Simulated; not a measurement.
# SnSe: equation of state with r2SCAN

Slab: SnSe, a slab with vacuum.

```
Sn Se
1.0
     4.28533    0.00000    0.00000
     0.00000    4.28533    0.00000
     0.00000    0.00000   10.99069
Sn Se
2 2
Direct
  0.00000 0.50000 0.62777
  0.50000 0.00000 0.37223
  0.00000 0.50000 0.38396
  0.50000 0.00000 0.61604
```

```
Program             : unnamed code
Task                : equation of state
Functional          : r2SCAN
Potentials or basis : all-electron LAPW, scalar-relativistic
Basis error allowed : 0.002 eV/atom
k mesh              : 6 × 6 × 3
Occupations         : fermi-dirac, width 0.05 eV
Spin                : no spin polarisation
```

```yaml
Equilibrium_volume: 50.47 Å³/atom
Bulk_modulus_at_fixed_shape_and_positions: 28 GPa
Pressure_derivative_of_the_bulk_modulus: 4.3
```

Energy against volume, from the lowest point:
```tsv
volume (Å³/atom)	energy (meV/atom)
47.431	17.59
48.440	7.57
49.449	1.84
50.458	0.00
51.468	1.65
52.477	6.43
53.486	14.03
```

All runs of the series together: 3 min on 2 threads of Arm Neoverse V2, on a shared host.

Caveat: the cell was scaled at fixed shape and fractional positions, which overstates the stiffness of a crystal with free parameters, most of all of layers and chains.
